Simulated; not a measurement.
Defects and dopants in EuIn2Au

Calculated with a plane-wave PAW code (scalar-relativistic, PAW set soft_2), not measured. The host crystal, relaxed (Kohn–Sham gap 0.00 eV):

```cif
data_structure
_symmetry_space_group_name_H-M 'P 1'
_symmetry_Int_Tables_number 1
_cell_length_a 5.9383
_cell_length_b 5.9383
_cell_length_c 7.4474
_cell_angle_alpha 90.000
_cell_angle_beta 90.000
_cell_angle_gamma 134.075
_cell_volume 188.67
loop_
_atom_site_label
_atom_site_type_symbol
_atom_site_fract_x
_atom_site_fract_y
_atom_site_fract_z
_atom_site_occupancy
Eu1 Eu 0.92126 0.07874 0.75000 1
Eu2 Eu 0.07874 0.92126 0.25000 1
In1 In 0.63408 0.36592 0.55025 1
In2 In 0.36592 0.63408 0.05025 1
In3 In 0.36592 0.63408 0.44975 1
In4 In 0.63408 0.36592 0.94975 1
Au1 Au 0.20816 0.79184 0.75000 1
Au2 Au 0.79184 0.20816 0.25000 1
```

Atoms are relaxed in small periodic supercells at the host's cell. Formation energies are those of the neutral defect, with atoms from and to the elements' standard states and no corrections; they are left out where an element with a U changes, an open 4f shell is known to end too high at times, atoms moved far or the cell holds a carrier in a band. Distances are those to the atoms of the nearest element, out to 1.25 times the shortest (mean and range); atoms of other elements can lie among them. They are left out where the atom moved off its site or the cell is too small to hold the shell. Moments under 0.05 μB aren't shown.

```csv
defect,method,host atoms,formation energy (eV),"nearest element, host → defect (Å)"
Na on an Eu site,PBEsol,24,?,?
Eu vacancy,PBEsol,24,2.50,3 Au: 3.24 (3.14 to 3.29) → 3.29 (3.20 to 3.34)
Au vacancy,PBEsol,24,1.81,6 In: 2.85 (2.82 to 2.87) → 2.74 (2.62 to 2.81)
```

**Question.** Fill in the withheld row.

**Answer.** formation energy (eV): 1.23; nearest element, host → defect (Å): 3 Au: 3.24 (3.14 to 3.29) → 3.25 (3.07 to 3.34).

Among the PBEsol rows the formation energy rises in the order Na on an Eu site (1.23), Au vacancy (1.81), Eu vacancy (2.50).

Caveats: 4f shell without a U, which puts 4f levels too near the Fermi level; one start alone; open f or d shells may hold a state above the lowest; small cells.

Wall times, where recorded: PBEsol single point (3 runs, 24 atoms), 29 to 94 s each; PBEsol cell relaxation (3 runs, 8 atoms), 53 s to 2.8 min each; PBEsol relaxation (3 runs, 23 to 24 atoms), 6 to 25 min each. They ran on 8 threads of AMD EPYC 9R45 (Zen 5) or Arm Neoverse V1. Launch command: `dft run input.yaml --threads 8 --pin off --max-ram 14336MiB --backend cpu --events-out ev --progress --plain --runs-dir out`. The times give a sense of scale, and aren't a controlled comparison. The machines were shared, so the times are rough. The program was a development build.
